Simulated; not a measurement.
(010) slab cut from the bulk of SnS, 15 Å of vacuum:

```xyz
8
Lattice="4.1182 0.0000 0.0000 0.0000 4.1191 0.0000 0.0000 0.0000 23.7864" Properties=species:S:1:pos:R:3 pbc="T T T"
Sn    2.0591    1.0298    7.5000
S     0.0000    3.0893    7.7766
S     2.0591    1.0298   10.1001
Sn    0.0000    3.0893   10.3766
Sn    0.0000    1.0298   13.4098
S     2.0591    3.0893   13.6864
S     0.0000    1.0298   16.0099
Sn    2.0591    3.0893   16.2864
```

Method: DFT PBE, scalar-relativistic, plane waves, PAW. Cutoff 420 eV; k points 9×9×1 on the computed 8-atom cell (Γ-centred); Gaussian smearing, width 0.05 eV; no spin polarisation. A dipole correction removes the field between periodic images along c.

This base run converges in 9 iterations with a largest force of 0.096 eV/Å.

One setting at a time is then changed, some of them on purpose to poor values; changes count from the base run, energies are extrapolated to zero smearing, γ keeps the base's bulk energy, atoms stay where they are, a change of functional drops any dispersion correction, and risky runs are capped at 50 to 100 iterations.

Task: What happens with at most 2 SCF iterations?

Result: It doesn't converge (2 iterations).

Task: What happens with at most 5 SCF iterations?

Result: It doesn't converge (5 iterations).

Task: What happens with isolated along c?

Result: It converges in 8 iterations; ΔE (meV/atom) 0.0, Δγ (J/m²) 0.000, largest force (eV/Å) 0.096, largest change of a force (eV/Å) 0.000.

Task: What happens with occupations gaussian 1.5 eV?

Result: It converges in 7 iterations; ΔE (meV/atom) +69.0, Δγ (J/m²) +0.261, largest force (eV/Å) 0.236, largest change of a force (eV/Å) 0.252.

Task: What happens with mixing β = 0.9?

Result: It converges in 9 iterations; ΔE (meV/atom) 0.0, Δγ (J/m²) 0.000, largest force (eV/Å) 0.096, largest change of a force (eV/Å) 0.000.

The reference crystal is a form of SnS, which isn't its usual structure.

Cost: 10 runs of about 2.9 core-minutes in all, on AMD EPYC 9R45 (Zen 5) (shared hosts).